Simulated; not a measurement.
## BW: the effect of functional

The system is BW.

```xyz
4
Lattice="1.5595 -4.1838 0.0000 1.5595 4.1838 0.0000 0.0000 0.0000 3.0533" Properties=species:S:1:pos:R:3 pbc="T T T"
W     1.5595    2.9737    0.7633
W     1.5595   -2.9737    2.2900
B     1.5595    0.5106    0.7633
B     1.5595   -0.5106    2.2900
```

The cell comes from a database or a generator and needn't be the stable form of this composition.

The cell isn't the ideal one: volume scaled by 0.96.

Alike in all runs:

```yaml
Program: an electronic-structure code
Task: single point
Potentials_or_basis: built-in PAW
k_mesh: 9 × 9 × 9
Occupations: fermi-dirac, width 0.05 eV
Spin: no spin polarisation
```

Question: One run gave: pressure 4.9 GPa; largest force 0.10 eV/Å. Which functional did it use?
A. LDA
B. r2SCAN
C. PBEsol

Answer: A.

```csv
functional,cutoff,pressure (GPa),largest force (eV/Å)
LDA,420 eV (not typed: the program's choice for these potentials),4.9,0.10
PBEsol,420 eV (not typed: the program's choice for these potentials),11.5,0.14
r2SCAN,500 eV (not typed: the program's choice for these potentials),14.8,0.12
```

Caveats: the PAW data sets come from PBE, with cores solved anew for the run's functional, which leaves a small shift of forces and pressure.

Runs at the PBE level aren't shown here.

Wall time of the runs with 4 atoms in the input: PBEsol single point, 6.3 s; LDA single point, 6.7 s; r2SCAN single point, 11 s. They ran on one thread of Intel Xeon at 2.3 GHz. Each time covers all that its run computed. The hosts were shared with other jobs. The program was a development build.
